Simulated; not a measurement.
Input and command of a calculation (plane waves; scalar-relativistic PAW potentials unless the input names others):

```yaml
crystal:
  lattice:
    - [3.1654825688, 0.0, 0.0]
    - [-1.5827412844, 2.7413883198, 0.0]
    - [0.0, 0.0, 7.1631922472]
  atoms:
    - { symbol: W, position: [0.3333333333, 0.6666666667, 0.75] }
    - { symbol: W, position: [0.6666666667, 0.3333333333, 0.25] }
    - { symbol: "N", position: [0.0, 0.0, 0.9096526723] }
    - { symbol: "N", position: [0.0, 0.0, 0.0903473277] }
    - { symbol: "N", position: [0.0, 0.0, 0.4096526723] }
    - { symbol: "N", position: [0.0, 0.0, 0.5903473277] }
basis:
  ecutwfc: "40 Ry/bohr"
kpoints:
  mp_grid: { grid: [12, 12, 4] }
hamiltonian:
  xc: pbe
scf:
  occupations: { method: gaussian, width: 0.05 }
  max_iter: 75
output:
  forces: true
  eigenvalues: true
  stress: true
```

```bash
dft run input.yaml --threads 2 --pin off --max-ram 5120MiB --backend cpu --events-out ev --progress --plain --runs-dir out
```

Question: What will the program do with this input?

Answer: The program refuses it, because of a cutoff in the wrong unit (basis.ecutwfc: 420 → "40 Ry/bohr"). With the sound run's settings it is accepted.

Abridged log:
```
Error: YAML parse error: error: line 14 column 12: unknown unit factor `Ry/bohr`
  --> <input>:14:12
   |
12 |     - { symbol: "N", position: [0.0, 0.0, 0.5903473277] }
13 | basis:
14 |   ecutwfc: "40 Ry/bohr"
   |            ^ unknown unit factor `Ry/bohr`
15 | kpoints:
16 |   mp_grid: { grid: [12, 12, 4] }
   |
```